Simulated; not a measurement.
**MgRh2O4: a single-point run**

The task is a single point on MgRh2O4 that gives the gradients at the nuclei.

Program: an electronic-structure code. Level of theory: DFT, PBE, plane-wave PAW, default files, scalar-relativistic. These are calculated values, not measurements.

### Step 1. The structure to begin with

The structure is cubic, space group Fd-3m (No. 227). Conventional cell: a = 16.119 Å, b = 16.119 Å, c = 16.119 Å, α = 90.00°, β = 90.00°, γ = 90.00°. Mg (site symmetry -43m) is surrounded by 4 O at 3.63 Å. Rh (site symmetry -3m) has 6 O at 3.95 Å as nearest neighbours. O (site symmetry 3m) is surrounded by 1 Mg at 3.63 Å and 3 Rh at 3.95 Å.

Structure file:

```
Mg Rh O
1.0
     0.00000    8.05968    8.05968
     8.05968    0.00000    8.05968
     8.05968    8.05968    0.00000
Mg Rh O
2 4 8
Cartesian
  8.0597 8.0597 8.0597
  12.0895 12.0895 12.0895
  2.0149 2.0149 2.0149
  2.0149 6.0448 6.0448
  6.0448 6.0448 2.0149
  6.0448 2.0149 6.0448
  14.1850 14.1850 14.1850
  5.9642 10.1552 10.1552
  9.9940 9.9940 14.1850
  10.1552 5.9642 10.1552
  14.1850 9.9940 9.9940
  5.9642 5.9642 5.9642
  9.9940 14.1850 9.9940
  10.1552 10.1552 5.9642
```

### Step 2. Running it

input.yaml

```yaml
crystal:
  lattice:
    - [0.0, 8.05968182, 8.05968182]
    - [8.05968182, 0.0, 8.05968182]
    - [8.05968182, 8.05968182, 0.0]
  atoms:
    - { symbol: Mg, position: [0.5, 0.5, 0.5] }
    - { symbol: Mg, position: [0.75, 0.75, 0.75] }
    - { symbol: Rh, position: [0.125, 0.125, 0.125] }
    - { symbol: Rh, position: [0.625, 0.125, 0.125] }
    - { symbol: Rh, position: [0.125, 0.125, 0.625] }
    - { symbol: Rh, position: [0.125, 0.625, 0.125] }
    - { symbol: O, position: [0.88, 0.88, 0.88] }
    - { symbol: O, position: [0.89, 0.37, 0.37] }
    - { symbol: O, position: [0.88, 0.88, 0.36] }
    - { symbol: O, position: [0.37, 0.89, 0.37] }
    - { symbol: O, position: [0.36, 0.88, 0.88] }
    - { symbol: O, position: [0.37, 0.37, 0.37] }
    - { symbol: O, position: [0.88, 0.36, 0.88] }
    - { symbol: O, position: [0.37, 0.37, 0.89] }
kpoints:
  mp_grid: { grid: [4, 4, 4] }
scf:
  occupations: { method: fermi_dirac, width: 0.02 }
  max_iter: 100
hamiltonian:
  xc: pbe
  pseudopotentials: { kind: paw }
output:
  forces: true
  stress: true
  populations: true
  efg:
    quadrupole_moments_barn: { Mg: 0.1994, O: -0.02558 }
    contact_densities: true
```

Run with:

```sh
$ dft run input.yaml --threads 1 --pin off --max-ram 2560MiB --backend cpu --events-out ev --progress --plain --runs-dir out
```

**Question.** How will this run end, and is anything wrong with its input?

The run converged and reported no error, with warnings (gradients without spin orbit). Convergence says nothing about whether the input makes sense.

A unit slip: numbers in bohr are taken as ångström. The shortest distance in the input is 3.63 Å, between atoms 1 (Mg) and 8 (O).

The cure: divide the lengths by 1.8897.

Of two timed runs behind this (inputs of 14 atoms), the shorter took 11 s of wall time and the longer 79 s, on one thread of Intel Xeon Platinum 8259CL (Skylake/Cascade Lake). The hosts were shared, so the times are rough. The program was a development build.
